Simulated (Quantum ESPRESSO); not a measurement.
# ScAs (Fm-3m) in Quantum ESPRESSO: equation of state

Aim: energy against volume of ScAs in PBE, for its equilibrium volume and stiffness.

Everything below comes from runs of Quantum ESPRESSO 7.5. Logs are shortened: lines on timing, memory, paths and dates and some standing lists are left out, and cuts for length are marked.

## 1. The structure

The structure is cubic, space group Fm-3m (No. 225). Conventional cell: a = 5.464 Å, b = 5.464 Å, c = 5.464 Å, α = 90.00°, β = 90.00°, γ = 90.00°. As (site symmetry m-3m) has 6 Sc at 2.73 Å as nearest neighbours. Sc (site symmetry m-3m) has 6 As at 2.73 Å as nearest neighbours.

## 2. Single point, PBE, 19.17 Å³/atom

The input, pw.in:

```
&CONTROL
  calculation = 'scf'
  prefix = 'pwscf'
  outdir = './tmp'
  pseudo_dir = './pseudo'
  tprnfor = .true.
  tstress = .true.
  disk_io = 'nowf'
/
&SYSTEM
  ibrav = 0
  nat = 2
  ntyp = 2
  ecutwfc = 60
  ecutrho = 440
  nbnd = 14
  occupations = 'smearing'
  smearing = 'fd'
  degauss = 0.00367493
/
&ELECTRONS
  conv_thr = 4d-10
  electron_maxstep = 120
  mixing_beta = 0.5
/
ATOMIC_SPECIES
As    74.9216 As.pbe-n-rrkjus_psl.0.2.UPF
Sc    44.9559 Sc_ONCV_PBE-1.0.oncvpsp.upf
CELL_PARAMETERS angstrom
   0.0000000000    2.6762292490    2.6762292490
   2.6762292490    0.0000000000    2.6762292490
   2.6762292490    2.6762292490    0.0000000000
ATOMIC_POSITIONS crystal
As     0.5000000000    0.5000000000    0.5000000000
Sc     0.0000000000    0.0000000000    0.0000000000
K_POINTS automatic
8 8 8 0 0 0
```

Potentials or basis: SSSP 1.3 efficiency PBE.

Launch:

```console
$ OMP_NUM_THREADS=1 pw.x -in pw.in > pw.out
```

pw.out:

```text
This program is part of the open-source Quantum ESPRESSO suite
     for quantum simulation of materials; please cite
[... 9 lines left out ...]
     --------------------
     sticks:   dense  smooth     PW     G-vecs:    dense   smooth      PW
     Sum        1555     847    253                40533    16361    2733

     Using Slab Decomposition

     bravais-lattice index     =            0
     lattice parameter (alat)  =       7.1522  a.u.
     unit-cell volume          =     258.7001 (a.u.)^3
     number of atoms/cell      =            2
     number of atomic types    =            2
     number of electrons       =        16.00
     number of Kohn-Sham states=           14
     kinetic-energy cutoff     =      60.0000  Ry
     charge density cutoff     =     440.0000  Ry
     scf convergence threshold =      4.0E-10
     mixing beta               =       0.5000
     number of iterations used =            8  plain     mixing
     Exchange-correlation= PBE
                           (   1   4   3   4   0   0   0)

     celldm(1)=   7.152159  celldm(2)=   0.000000  celldm(3)=   0.000000
     celldm(4)=   0.000000  celldm(5)=   0.000000  celldm(6)=   0.000000

     crystal axes: (cart. coord. in units of alat)
               a(1) = (   0.000000   0.707107   0.707107 )
               a(2) = (   0.707107   0.000000   0.707107 )
               a(3) = (   0.707107   0.707107   0.000000 )

     reciprocal axes: (cart. coord. in units 2 pi/alat)
               b(1) = ( -0.707107  0.707107  0.707107 )
               b(2) = (  0.707107 -0.707107  0.707107 )
               b(3) = (  0.707107  0.707107 -0.707107 )

     PseudoPot. # 1 for As read from file:
     As.pbe-n-rrkjus_psl.0.2.UPF
     Pseudo is Ultrasoft + core correction, Zval =  5.0
     Generated using "atomic" code by A. Dal Corso  v.5.0.99 svn rev. 10869
     Using radial grid of 1209 points,  4 beta functions with:
                l(1) =   0
                l(2) =   0
                l(3) =   1
                l(4) =   1
     Q(r) pseudized with 0 coefficients

     PseudoPot. # 2 for Sc read from file:
     Sc_ONCV_PBE-1.0.oncvpsp.upf
     Pseudo is Norm-conserving, Zval = 11.0
     Generated using ONCVPSP code by D. R. Hamann
     Using radial grid of 1662 points,  6 beta functions with:
                l(1) =   0
                l(2) =   0
                l(3) =   1
                l(4) =   1
                l(5) =   2
                l(6) =   2

     atomic species   valence    mass     pseudopotential
     As                5.00    74.92160     As( 1.00)
     Sc               11.00    44.95590     Sc( 1.00)

     48 Sym. Ops., with inversion, found

   Cartesian axes

     site n.     atom                  positions (alat units)
         1        As     tau(   1) = (   0.7071068   0.7071068   0.7071068  )
         2        Sc     tau(   2) = (   0.0000000   0.0000000   0.0000000  )

     number of k points=    29  Fermi-Dirac smearing, width (Ry)=  0.0037
                       cart. coord. in units 2pi/alat
        k(    1) = (   0.0000000   0.0000000   0.0000000), wk =   0.0039062
        k(    2) = (   0.0883883   0.0883883  -0.0883883), wk =   0.0312500
        k(    3) = (   0.1767767   0.1767767  -0.1767767), wk =   0.0312500
        k(    4) = (   0.2651650   0.2651650  -0.2651650), wk =   0.0312500
        k(    5) = (  -0.3535534  -0.3535534   0.3535534), wk =   0.0156250
        k(    6) = (   0.1767767   0.0000000   0.0000000), wk =   0.0234375
[... 21 lines left out ...]
        k(   28) = (  -0.7071068   0.1767767  -0.0000000), wk =   0.0468750
        k(   29) = (  -0.7071068   0.3535534   0.0000000), wk =   0.0234375

     Dense  grid:    40533 G-vectors     FFT dimensions: (  48,  48,  48)

     Smooth grid:    16361 G-vectors     FFT dimensions: (  36,  36,  36)

     Initial potential from superposition of free atoms

     starting charge      15.9971, renormalised to      16.0000
     Starting wfcs are   14 randomized atomic wfcs

     Self-consistent Calculation

     iteration #  1     ecut=    60.00 Ry     beta= 0.50
     Davidson diagonalization with overlap
     ethr =  1.00E-02,  avg # of iterations =  3.8

     Threshold (ethr) on eigenvalues was too large:
     Diagonalizing with lowered threshold

     Davidson diagonalization with overlap
     ethr =  4.14E-04,  avg # of iterations =  1.5

     total energy              =    -110.24174872 Ry
     estimated scf accuracy    <       0.06611837 Ry

     iteration #  2     ecut=    60.00 Ry     beta= 0.50
     Davidson diagonalization with overlap
     ethr =  4.13E-04,  avg # of iterations =  2.0
[... 36 lines left out ...]
     total energy              =    -110.26179290 Ry
     estimated scf accuracy    <          4.7E-09 Ry

     iteration #  8     ecut=    60.00 Ry     beta= 0.50
     Davidson diagonalization with overlap
     ethr =  2.96E-11,  avg # of iterations =  2.3

     End of self-consistent calculation

          k = 0.0000 0.0000 0.0000 (  2085 PWs)   bands (ev):

   -39.0395 -17.6394 -17.6394 -17.6394  -1.5713  11.3394  11.3394  11.3394
    11.4115  11.4115  11.4115  11.8396  11.8396  15.9846

          k = 0.0884 0.0884-0.0884 (  2028 PWs)   bands (ev):

   -39.0379 -17.6583 -17.6411 -17.6411  -1.3676   9.6593  10.1896  10.1896
    11.6041  11.6041  12.0719  13.2039  13.2039  16.9525
[... 83 lines left out ...]
   -39.0260 -17.7372 -17.6869 -17.6768   0.1270   6.5417   8.3377   9.1850
    10.5974  12.9825  13.5045  13.5198  14.3378  15.9699

          k = 0.0000-0.5303 0.5303 (  2045 PWs)   bands (ev):

   -39.0258 -17.7259 -17.7090 -17.6703   0.2974   6.8209   7.0848   8.7587
    11.5039  13.2127  13.6094  13.9181  14.1398  16.9742

          k =-0.7071 0.0000 0.0000 (  2044 PWs)   bands (ev):

   -39.0255 -17.7438 -17.6813 -17.6813   0.1063   6.4949   9.4249   9.4249
     9.6424  12.5724  13.4936  13.4936  14.1103  15.3651

          k = 0.3536 0.1768 0.0000 (  2028 PWs)   bands (ev):

   -39.0315 -17.7114 -17.6679 -17.6514  -0.4523   7.0577   8.7060   8.9364
    11.5436  12.6275  13.4746  13.5308  15.4100  18.4323

          k =-0.2652-0.4419 0.6187 (  2030 PWs)   bands (ev):
[... 16 lines left out ...]
   -39.0260 -17.7282 -17.7003 -17.6743   0.2984   6.6308   7.4183   8.3616
    11.9915  13.0906  13.4370  13.8445  14.2355  17.8716

          k = 0.0000-0.3536 0.5303 (  2033 PWs)   bands (ev):

   -39.0265 -17.7253 -17.7048 -17.6668   0.3039   6.4909   7.3384   8.3157
    12.6553  12.7065  13.5653  13.6287  14.8347  18.0136

          k =-0.7071 0.1768-0.0000 (  2032 PWs)   bands (ev):

   -39.0255 -17.7346 -17.6905 -17.6828   0.2205   6.6592   8.1355   8.4950
    11.2287  13.0981  13.3837  13.4953  14.0621  16.7033

          k =-0.7071 0.3536 0.0000 (  2048 PWs)   bands (ev):

   -39.0255 -17.7125 -17.7125 -17.6843   0.3428   7.1851   7.1851   7.8153
    12.7129  12.7129  13.3830  13.4971  13.9486  19.8065

     the Fermi energy is    10.3170 ev

!    total energy              =    -110.26179290 Ry
     estimated scf accuracy    <          1.1E-10 Ry
     smearing contrib. (-TS)   =      -0.00023321 Ry
     internal energy E=F+TS    =    -110.26155969 Ry

     The total energy is F=E-TS. E is the sum of the following terms:
     one-electron contribution =     -32.10362068 Ry
     hartree contribution      =      21.19402219 Ry
     xc contribution           =     -21.32077988 Ry
     ewald contribution        =     -78.03118132 Ry

     convergence has been achieved in   8 iterations

     Forces acting on atoms (cartesian axes, Ry/au):

     atom    1 type  1   force =     0.00000000    0.00000000   -0.00000000
     atom    2 type  2   force =     0.00000000   -0.00000000   -0.00000000

     Total force =     0.000000     Total SCF correction =     0.000000

     Computing stress (Cartesian axis) and pressure

          total   stress  (Ry/bohr**3)                   (kbar)     P=       74.39
   0.00050569  -0.00000000   0.00000000           74.39       -0.00        0.00
  -0.00000000   0.00050569   0.00000000           -0.00       74.39        0.00
   0.00000000   0.00000000   0.00050569            0.00        0.00       74.39

=------------------------------------------------------------------------------=
   JOB DONE.
=------------------------------------------------------------------------------=
```

Wall time 12 s (1 thread of Arm Neoverse V2, shared host); peak memory 0.09 GiB.

What came out:

```yaml
Free_energy: -1500.1881 eV
Pressure: 7.4 GPa
Band_gap_on_the_k_mesh: none (metal or under the smearing width)
```

## 3. Single point, PBE, 19.58 Å³/atom

pw.in, as its differences from that of step 2:

```diff
@@ -29,5 +29,5 @@
 CELL_PARAMETERS angstrom
-   0.0000000000    2.6762292490    2.6762292490
-   2.6762292490    0.0000000000    2.6762292490
-   2.6762292490    2.6762292490    0.0000000000
+   0.0000000000    2.6950765548    2.6950765548
+   2.6950765548    0.0000000000    2.6950765548
+   2.6950765548    2.6950765548    0.0000000000
 ATOMIC_POSITIONS crystal
```

Potentials or basis: SSSP 1.3 efficiency PBE.

Launch:

```console
$ OMP_NUM_THREADS=1 pw.x -in pw.in > pw.out
```

It took 12 s on 1 thread of Arm Neoverse V2, shared host; peak memory 0.09 GiB.

It converged, with:

| Quantity | Value |
| --- | --- |
| Free energy | -1500.2201 eV |
| Pressure | 5.1 GPa |
| Band gap on the k mesh | none (metal or under the smearing width) |

## 4. Single point, PBE, 19.98 Å³/atom

pw.in, as its differences from that of step 3:

```diff
@@ -29,5 +29,5 @@
 CELL_PARAMETERS angstrom
-   0.0000000000    2.6950765548    2.6950765548
-   2.6950765548    0.0000000000    2.6950765548
-   2.6950765548    2.6950765548    0.0000000000
+   0.0000000000    2.7136638771    2.7136638771
+   2.7136638771    0.0000000000    2.7136638771
+   2.7136638771    2.7136638771    0.0000000000
 ATOMIC_POSITIONS crystal
```

Launch:

```console
$ OMP_NUM_THREADS=1 pw.x -in pw.in > pw.out
```

It took 13 s on 1 thread of Arm Neoverse V2, shared host; peak memory 0.09 GiB.

The run converged. Its results:

```
Free energy            : -1500.2409 eV
Pressure               : 3.1 GPa
Band gap on the k mesh : none (metal or under the smearing width)
```

## 5. Single point, PBE, 20.39 Å³/atom

pw.in, as its differences from that of step 4:

```diff
@@ -29,5 +29,5 @@
 CELL_PARAMETERS angstrom
-   0.0000000000    2.7136638771    2.7136638771
-   2.7136638771    0.0000000000    2.7136638771
-   2.7136638771    2.7136638771    0.0000000000
+   0.0000000000    2.7320000000    2.7320000000
+   2.7320000000    0.0000000000    2.7320000000
+   2.7320000000    2.7320000000    0.0000000000
 ATOMIC_POSITIONS crystal
```

Launch:

```console
$ OMP_NUM_THREADS=1 pw.x -in pw.in > pw.out
```

Run time: 13 s. Hardware: 1 thread of Arm Neoverse V2, shared host; peak memory 0.09 GiB.

It converged, with:

```
Free energy            : -1500.2516 eV
Pressure               : 1.2 GPa
Band gap on the k mesh : none (metal or under the smearing width)
```

## 6. Single point, PBE, 20.80 Å³/atom

pw.in, as its differences from that of step 5:

```diff
@@ -29,5 +29,5 @@
 CELL_PARAMETERS angstrom
-   0.0000000000    2.7320000000    2.7320000000
-   2.7320000000    0.0000000000    2.7320000000
-   2.7320000000    2.7320000000    0.0000000000
+   0.0000000000    2.7500932425    2.7500932425
+   2.7500932425    0.0000000000    2.7500932425
+   2.7500932425    2.7500932425    0.0000000000
 ATOMIC_POSITIONS crystal
```

Potentials or basis: SSSP 1.3 efficiency PBE.

Launch:

```console
$ OMP_NUM_THREADS=1 pw.x -in pw.in > pw.out
```

Wall time 13 s (1 thread of Arm Neoverse V2, shared host); peak memory 0.09 GiB.

Results (log left out):

* Free energy: -1500.2532 eV
* Pressure: -0.6 GPa
* Band gap on the k mesh: none (metal or under the smearing width)

## 7. Single point, PBE, 21.21 Å³/atom

pw.in, as its differences from that of step 6:

```diff
@@ -29,5 +29,5 @@
 CELL_PARAMETERS angstrom
-   0.0000000000    2.7500932425    2.7500932425
-   2.7500932425    0.0000000000    2.7500932425
-   2.7500932425    2.7500932425    0.0000000000
+   0.0000000000    2.7679514912    2.7679514912
+   2.7679514912    0.0000000000    2.7679514912
+   2.7679514912    2.7679514912    0.0000000000
 ATOMIC_POSITIONS crystal
```

Launch:

```console
$ OMP_NUM_THREADS=1 pw.x -in pw.in > pw.out
```

Run time: 15 s. Hardware: 1 thread of Arm Neoverse V2, shared host; peak memory 0.1 GiB.

The run converged. Its results:

```
Free energy            : -1500.2463 eV
Pressure               : -2.1 GPa
Band gap on the k mesh : none (metal or under the smearing width)
```

## 8. Single point, PBE, 21.61 Å³/atom

pw.in, as its differences from that of step 7:

```diff
@@ -29,5 +29,5 @@
 CELL_PARAMETERS angstrom
-   0.0000000000    2.7679514912    2.7679514912
-   2.7679514912    0.0000000000    2.7679514912
-   2.7679514912    2.7679514912    0.0000000000
+   0.0000000000    2.7855822309    2.7855822309
+   2.7855822309    0.0000000000    2.7855822309
+   2.7855822309    2.7855822309    0.0000000000
 ATOMIC_POSITIONS crystal
```

Launch:

```console
$ OMP_NUM_THREADS=1 pw.x -in pw.in > pw.out
```

It took 15 s on 1 thread of Arm Neoverse V2, shared host; peak memory 0.1 GiB.

It converged, with:

```
Free energy            : -1500.2320 eV
Pressure               : -3.5 GPa
Band gap on the k mesh : none (metal or under the smearing width)
```

## 9. Equation of state, PBE

Potentials or basis: SSSP 1.3 efficiency PBE.

This step only gathers the single runs of the series.

What came out:

* Equilibrium volume: 20.67 Å³/atom
* Bulk modulus: 86 GPa
* Pressure derivative of the bulk modulus: 3.9

Energy against volume, from the lowest point:
```
volume (Å³/atom)  energy (meV/atom)
          19.168              32.52
          19.576              16.53
          19.983               6.12
          20.391               0.76
          20.799               0.00
          21.207               3.41
          21.615              10.59
```

PBE usually gives volumes a little too large and moduli too small. Zero-point motion and thermal expansion aren't in these numbers.
